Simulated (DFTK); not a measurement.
# SrNbO3 (Pm-3m) in DFTK: reference runs

Aim: a first look at SrNbO3 with PBEsol, on the cell as given and on a disturbed one.

All numbers are computed with DFTK 0.8.2; they aren't measurements. Logs are shortened: lines on timing, memory, paths and dates and some standing lists are left out, and cuts for length are marked.

## (1) The structure

It takes space group Pm-3m (No. 221, cubic). The conventional cell has a = 4.070 Å, b = 4.070 Å, c = 4.070 Å, α = 90.00°, β = 90.00°, γ = 90.00°. Nb (site symmetry m-3m) is surrounded by 6 O at 2.03 Å. Sr (site symmetry m-3m) is surrounded by 12 O at 2.88 Å. Around O (site symmetry 4/mmm) lie 2 Nb at 2.03 Å.

The cell comes from a database or a generator and needn't be the stable form of this composition.

## (2) Single point, PBEsol (atoms moved at random, drawn with an rms of 0.05 Å)

run.jl

```julia
using DFTK
using PseudoPotentialData
using Unitful, UnitfulAtomic
using LinearAlgebra, Printf
include("save.jl")
disable_threading()

# lattice vectors are the columns
lattice = austrip(1u"Å") * [  4.0696897567            0.0            0.0;
                      0.0   4.0696897567            0.0;
                      0.0            0.0   4.0696897567]
symbols   = [:Nb, :Sr, :O, :O, :O]
positions = [[0.000852, -0.009353, 0.006492],
             [0.500788, 0.515094, 0.495185],
             [0.509534, -0.015036, 0.004498],
             [-0.005743, -0.002165, 0.503319],
             [-0.01634, 0.500679, -0.011323]]
pseudopotentials = PseudoFamily("dojo.nc.sr.pbesol.v0_4_1.standard.upf")
elements = Dict(s => ElementPsp(s, pseudopotentials) for s in unique(symbols))
atoms    = [elements[s] for s in symbols]

build_model(lattice, positions; symmetries=true) =
    model_DFT(lattice, atoms, positions;
              functionals=PBEsol(),
              temperature=austrip(0.05u"eV"),
              smearing=Smearing.FermiDirac(),
              symmetries)
Ecut  = 42.0  # hartree
kgrid = [7, 7, 7]
tol   = 1e-6
to_GPa = ustrip(uconvert(u"GPa", 1u"hartree/bohr^3"))

model = build_model(lattice, positions)
basis = PlaneWaveBasis(model; Ecut, kgrid)
display(basis)
scfres = self_consistent_field(basis;
                               tol,
                               nbandsalg=AdaptiveBands(model; n_bands_converge=26))
display(scfres.energies)
@printf "Fermi level: %.6f eV\n" ustrip(auconvert(u"eV", something(scfres.εF, NaN)))
forces = compute_forces_cart(scfres)
println("Forces (eV/Å)")
for (s, f) in zip(symbols, forces)
    @printf "%-3s %12.6f %12.6f %12.6f\n" s ustrip.(auconvert.(u"eV/Å", f))...
end
stress = compute_stresses_cart(scfres)
println("Stress (GPa)")
display(round.(stress * to_GPa; digits=4))
println("Levels at the first k-point (eV): ", round.(ustrip.(auconvert.(u"eV", scfres.eigenvalues[1][1:scfres.n_bands_converge])); digits=4))
save_scf!(scfres; forces, stress)
```

Potentials or basis: dojo.nc.sr.pbesol.v0_4_1.standard.upf (PBEsol).

The run is started by

```console
$ julia --threads=1 run.jl  # save.jl only writes the numbers to a file and isn't shown; printed stress counts tension as positive; times include loading and compiling
```

Output:

```text
PlaneWaveBasis discretization:

    Ecut                 : 42.0 Ha
    fft_size             : (48, 48, 48), 110592 total points
    kgrid                : MonkhorstPack([7, 7, 7])
    num.   red. kpoints  : 343
    num. irred. kpoints  : 343

    Discretized Model(gga_x_pbe_sol+gga_c_pbe_sol, 3D):
        lattice (in Bohr)    : [7.6906    , 0         , 0         ]
                               [0         , 7.6906    , 0         ]
                               [0         , 0         , 7.6906    ]
        unit cell volume     : 454.86 Bohr³

        atoms                : NbO₃Sr
        pseudopot. family    : PseudoFamily("dojo.nc.sr.pbesol.v0_4_1.standard.upf")

        num. electrons       : 41
        spin polarization    : none
        temperature          : 0.0018375 Ha
        smearing             : DFTK.Smearing.FermiDirac()

        terms                : Kinetic()
                               AtomicLocal()
                               AtomicNonlocal()
                               Ewald(nothing)
                               PspCorrection()
                               Hartree()
                               Xc(gga_x_pbe_sol, gga_c_pbe_sol)
                               Entropy()
n     Energy            log10(ΔE)   log10(Δρ)   Diag   Δtime
---   ---------------   ---------   ---------   ----   ------
  1   -145.7571482627                   -0.30    5.4     187s
  2   -146.1763781636       -0.38       -0.80    3.7     130s
  3   -146.1891437492       -1.89       -1.09    5.3     162s
  4   -146.1953808040       -2.21       -1.49    3.5     139s
  5   -146.1965019269       -2.95       -1.99    2.2     100s
  6   -146.1966531523       -3.82       -2.80    3.6     122s
  7   -146.1966565698       -5.47       -3.14    4.3     128s
  8   -146.1966571323       -6.25       -3.73    2.6     104s
  9   -146.1966571900       -7.24       -4.20    4.1     121s
 10   -146.1966571943       -8.37       -4.78    3.6     113s
 11   -146.1966571945       -9.69       -5.10    3.5     116s
 12   -146.1966571946      -10.22       -5.75    2.3    93.0s
 13   -146.1966571946      -11.28       -6.18    4.1     131s
Energy breakdown (in Ha):
    Kinetic             60.1801656
    AtomicLocal         -102.5983030
    AtomicNonlocal      5.2445843
    Ewald               -107.7442365
    PspCorrection       4.2201590
    Hartree             28.2070647
    Xc                  -33.7057551
    Entropy             -0.0003362

    total               -146.196657194586
Fermi level: 10.182166 eV
Forces (eV/Å)
Nb     -0.034386     0.633185    -0.539594
Sr      0.095024    -0.112385     0.119579
O      -0.872034     0.163177     0.083002
O       0.300647    -0.099787    -0.062056
O       0.510684    -0.584491     0.398019
Stress (GPa)
3×3 StaticArraysCore.SMatrix{3, 3, Float64, 9} with indices SOneTo(3)×SOneTo(3):
 6.5631  0.0705  0.0184
 0.0705  6.4087  0.0554
 0.0184  0.0554  6.7617
Levels at the first k-point (eV): [-46.3341, -26.0611, -22.5559, -22.5466, -22.5431, -10.0453, -9.5027, -9.4894, -8.0453, -8.0447, -8.0306, 4.5529, 4.5827, 4.5941, 5.6447, 5.6585, 5.6767, 6.2465, 6.2876, 6.3069, 9.0975, 9.1226, 9.2061, 11.7611, 12.0182, 12.0561]
```

Run time: 49 min. Hardware: 1 thread of AMD EPYC 7R43 (Zen 3), shared host; peak memory 13 GiB.

What came out:

| Quantity | Value |
| --- | --- |
| Free energy | -3978.2137 eV |
| Pressure | -6.6 GPa |
| Largest force | 0.891 eV/Å |
| Band gap on the k mesh | none (metal or under the smearing width) |

Forces on the atoms (eV/Å):
```
Nb  -0.034  0.633 -0.540
Sr   0.095 -0.112  0.120
O   -0.872  0.163  0.083
O    0.301 -0.100 -0.062
O    0.511 -0.584  0.398
```

Stress tensor (GPa, compression positive):
```
-6.56 -0.07 -0.02
-0.07 -6.41 -0.06
-0.02 -0.06 -6.76
```

Levels at points of the mesh, in eV from the Fermi level:
```tsv
k point	band 16	band 17	band 18	band 19	band 20	band 21	band 22	band 23	band 24	band 25
(0.00, 0.00, 0.00)	-4.52	-4.51	-3.94	-3.89	-3.88	-1.08	-1.06	-0.98	1.58	1.84
```

Caveat: an odd number of electrons without spin polarisation forces a metal; a magnetic or distorted state may lie lower.

## (3) Single point, PBEsol

Edit run.jl of step 2 so:

```diff
@@ -12,7 +12,7 @@
 symbols   = [:Nb, :Sr, :O, :O, :O]
-positions = [[0.000852, -0.009353, 0.006492],
-             [0.500788, 0.515094, 0.495185],
-             [0.509534, -0.015036, 0.004498],
-             [-0.005743, -0.002165, 0.503319],
-             [-0.01634, 0.500679, -0.011323]]
+positions = [[0.0, 0.0, 0.0],
+             [0.5, 0.5, 0.5],
+             [0.5, 0.0, 0.0],
+             [0.0, 0.0, 0.5],
+             [0.0, 0.5, 0.0]]
 pseudopotentials = PseudoFamily("dojo.nc.sr.pbesol.v0_4_1.standard.upf")
```

Potentials or basis: dojo.nc.sr.pbesol.v0_4_1.standard.upf (PBEsol).

The run is started by

```console
$ julia --threads=1 run.jl  # save.jl only writes the numbers to a file and isn't shown; printed stress counts tension as positive; times include loading and compiling
```

Output:

```text
PlaneWaveBasis discretization:

    Ecut                 : 42.0 Ha
    fft_size             : (48, 48, 48), 110592 total points
    kgrid                : MonkhorstPack([7, 7, 7])
    num.   red. kpoints  : 343
    num. irred. kpoints  : 20

    Discretized Model(gga_x_pbe_sol+gga_c_pbe_sol, 3D):
        lattice (in Bohr)    : [7.6906    , 0         , 0         ]
                               [0         , 7.6906    , 0         ]
                               [0         , 0         , 7.6906    ]
        unit cell volume     : 454.86 Bohr³

        atoms                : NbO₃Sr
        pseudopot. family    : PseudoFamily("dojo.nc.sr.pbesol.v0_4_1.standard.upf")

        num. electrons       : 41
        spin polarization    : none
        temperature          : 0.0018375 Ha
        smearing             : DFTK.Smearing.FermiDirac()

        terms                : Kinetic()
                               AtomicLocal()
                               AtomicNonlocal()
                               Ewald(nothing)
                               PspCorrection()
                               Hartree()
                               Xc(gga_x_pbe_sol, gga_c_pbe_sol)
                               Entropy()
n     Energy            log10(ΔE)   log10(Δρ)   Diag   Δtime
---   ---------------   ---------   ---------   ----   ------
  1   -145.7620746972                   -0.30    5.5    41.7s
  2   -146.1792080042       -0.38       -0.80    3.7    28.2s
  3   -146.1918380693       -1.90       -1.09    4.8    29.7s
  4   -146.1981638236       -2.20       -1.49    3.7    22.9s
  5   -146.1992658274       -2.96       -1.99    2.2    20.0s
  6   -146.1994197029       -3.81       -2.77    3.5    23.8s
  7   -146.1994239744       -5.37       -3.15    3.2    24.0s
  8   -146.1994246848       -6.15       -3.81    3.1    16.9s
  9   -146.1994247134       -7.54       -4.20    3.9    19.1s
 10   -146.1994247168       -8.47       -4.82    3.6    19.2s
 11   -146.1994247170       -9.67       -5.04    3.1    20.9s
 12   -146.1994247171      -10.00       -5.87    2.0    13.6s
 13   -146.1994247171      -11.34       -6.37    5.0    25.7s
Energy breakdown (in Ha):
    Kinetic             60.1659466
    AtomicLocal         -102.4163800
    AtomicNonlocal      5.2452426
    Ewald               -107.8325116
    PspCorrection       4.2201590
    Hartree             28.1209843
    Xc                  -33.7025324
    Entropy             -0.0003331

    total               -146.199424717145
Fermi level: 10.177948 eV
Forces (eV/Å)
Nb     -0.000000    -0.000000     0.000000
Sr     -0.000000     0.000000     0.000000
O      -0.000000     0.000000     0.000000
O      -0.000000    -0.000000     0.000000
O      -0.000000     0.000000     0.000000
Stress (GPa)
3×3 StaticArraysCore.SMatrix{3, 3, Float64, 9} with indices SOneTo(3)×SOneTo(3):
  7.0254  -0.0     -0.0
 -0.0      7.0254  -0.0
 -0.0     -0.0      7.0254
Levels at the first k-point (eV): [-46.3281, -26.0785, -22.5391, -22.5391, -22.5391, -10.0362, -9.4926, -9.4926, -8.0609, -8.0609, -8.0609, 4.601, 4.601, 4.601, 5.6818, 5.6818, 5.6818, 6.3089, 6.3089, 6.3089, 9.0937, 9.0937, 9.0937, 11.7748, 12.0066, 12.0066]
```

Wall time 9 min (1 thread of Intel Xeon at 2.50GHz (Skylake/Cascade Lake), shared host); peak memory 2 GiB.

Results:

| Property | Result |
| --- | --- |
| Free energy | -3978.2890 eV |
| Pressure | -7.0 GPa |
| Band gap on the k mesh | none (metal or under the smearing width) |

Caveat: an odd number of electrons without spin polarisation forces a metal; a magnetic or distorted state may lie lower.
